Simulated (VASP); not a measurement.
Input of a VASP 6.6.1 run:

The input INCAR:

```
PREC = Accurate
ENCUT = 350
EDIFF = 1E-7
ISMEAR = 0
SIGMA = 0.1
LREAL = F
LASPH = T
NELM = 80
ALGO = Normal
ISIF = 3
LWAVE = F
LCHARG = F
GGA = PS
IBRION = 2
NSW = 80
EDIFFG = -0.002
```

KPOINTS

```
regular mesh
0
Gamma
  16 16 16
```

File POSCAR:

```
NbGa3                                   
1.0
   -1.8846195829      1.8846195829      4.3339451690
    1.8846195829     -1.8846195829      4.3339451690
    1.8846195829      1.8846195829     -4.3339451690
  Nb              Ga            
     1     3
Direct
     0.0000000000000000    0.0000000000000000    0.0000000000000000
     0.5000000000000000    0.5000000000000000    0.0000000000000000
     0.7500000000000000    0.2500000000000000    0.5000000000000000
     0.2500000000000000    0.7500000000000000    0.5000000000000000
```

Potentials or basis: VASP PAW PBE potentials, release 64 (Nb_sv, Ga_d).

Command:

```bash
$ cat potpaw_PBE.64/Nb_sv/POTCAR potpaw_PBE.64/Ga_d/POTCAR > POTCAR
$ mpirun -np 1 vasp_std > vasp.out
```

Estimate the band gap on the k mesh.

none (metal or under the smearing width).

What does it give for the relaxed volume?

15.40 Å³/atom.

Final structure:
```
Nb Ga
1.0
    -1.88477    1.88477    4.33420
     1.88477   -1.88477    4.33420
     1.88477    1.88477   -4.33420
Nb Ga
1 3
Direct
  0.00000 0.00000 0.00000
  0.50000 0.50000 0.00000
  0.75000 0.25000 0.50000
  0.25000 0.75000 0.50000
```

Caveat: the cutoff is under 1.25 times the usual one of these potentials, so pressure, stress and relaxed cells hold a basis-set (Pulay) error; the PAW data sets were made with another functional, which shifts forces and pressure a little.

The PBEsol cell relaxation behind this (4 atoms in its input) took 6.3 min of wall time on one MPI rank of Intel Xeon 6975P-C (Granite Rapids). The host was shared with other jobs, which can slow a run.
